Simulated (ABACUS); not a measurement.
Ag: equation of state with LDA

Ag:

```
CELL_PARAMETERS angstrom
2.93000 0.00000 0.00000
-1.46500 2.53745 0.00000
0.00000 0.00000 4.79000
ATOMIC_POSITIONS crystal
Ag 0.66667 0.33333 0.75000
Ag 0.33333 0.66667 0.25000
```

This isn't the form of Ag at room conditions, which is fcc.

```
Program             : ABACUS 3.10.1
Task                : equation of state
Functional          : LDA
Potentials or basis : SG15 ONCV 1.2 PBE
Cutoff              : 1361 eV
Density cutoff      : 5442 eV
Basis               : DZP LCAO (the cutoffs set its grid)
k mesh              : 7 × 7 × 4
Occupations         : fermi-dirac, width 0.05 eV
Spin                : no spin polarisation
```

The equilibrium volume is 15.95 Å³/atom (rough: see the caveat). The bulk modulus at fixed shape and positions is 144 GPa (rough).

Energy against volume, from the lowest point:
| volume (Å³/atom) | energy (meV/atom) |
| --- | --- |
| 16.738 | 0.00 |
| 17.450 | 36.14 |
| 18.162 | 87.12 |
| 18.875 | 148.73 |

All runs of the series together: 12 s on 4 threads of Intel(R) Xeon(R) 6975P-C (Granite Rapids), on a shared host.

Caveat: the atomic orbitals were generated for these runs and aren't a published set; the minimum lies near or beyond the end of the volumes run; the cell was scaled at fixed shape and fractional positions, which overstates the stiffness of a crystal with free parameters, most of all of layers and chains; the potentials were made for another functional, which shifts forces and pressure; the basis of atomic orbitals isn't converged, which shifts pressures, moduli and gaps.
